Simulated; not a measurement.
An input (plane waves, PAW) for SrVO3 that has something wrong with it:

```yaml
crystal:
  lattice:
    - [3.857996459, 0.0, 0.0]
    - [0.0, 3.857996459, 0.0]
    - [0.0, 0.0, 3.857996459]
  atoms:
    - { symbol: Sr, position: [0.5, 0.5, 0.5], spin: 2.0 }
    - { symbol: V, position: [0.0, 0.0, 0.0], spin: 1.0, spin_axis: [0.0, 0.0, 1.0] }
    - { symbol: O, position: [0.5, 0.0, 0.0] }
    - { symbol: O, position: [0.0, 0.5, 0.0] }
    - { symbol: O, position: [0.0, 0.0, 0.5] }
basis:
  ecutwfc: 420
  ecutrho_ratio: 4
kpoints:
  mp_grid: { grid: [8, 8, 8] }
hamiltonian:
  xc: pbe
scf:
  occupations: { method: gaussian, width: 0.05 }
  max_iter: 60
output:
  forces: true
  stress: true
```

Launched as:
```sh
dft run input.yaml --threads 4 --pin off --max-ram 7168MiB --backend cpu --events-out ev --progress --plain --runs-dir out
```

Q: What is wrong with it?

A: A moment without spin polarisation. Against the sound input: magnetization: {"noncollinear": true, "spin_orbit": true} → null; crystal.atoms[0].spin: 2.0 (the cap on iterations is only a precaution).

What the program printed:

```
Error: 2 input errors — fix all and re-run
  1. inconsistent input (magnetization.spin_polarized): false but per-atom `spin:`, `per_species`, `initial_magnetization`, `magnetic_field`, or `spin_locking` is set
```

The input was refused before any iteration. It ran for 0.03 s on 4 threads of Arm Neoverse V2 (shared host), peak memory 0.029 GiB. The run before the change (PBE with spin–orbit coupling, 420 eV, 8×8×8 mesh) gave:

| run | P (GPa) | gap on the mesh (eV) | cell moment (μB) | largest force component (eV/Å) |
| --- | --- | --- | --- | --- |
| sound | 0.0 | metal | 0.15 | 0.000 |

The chain of runs began from a cell as deposited in COD, expanded in volume.

Of that run: So small a moment in a metal hangs on mesh and smearing, and semilocal functionals can overstate it, so the real crystal may have none. No antiparallel order was tried, and in such compounds it can hold moments and open a gap where a parallel start collapses.
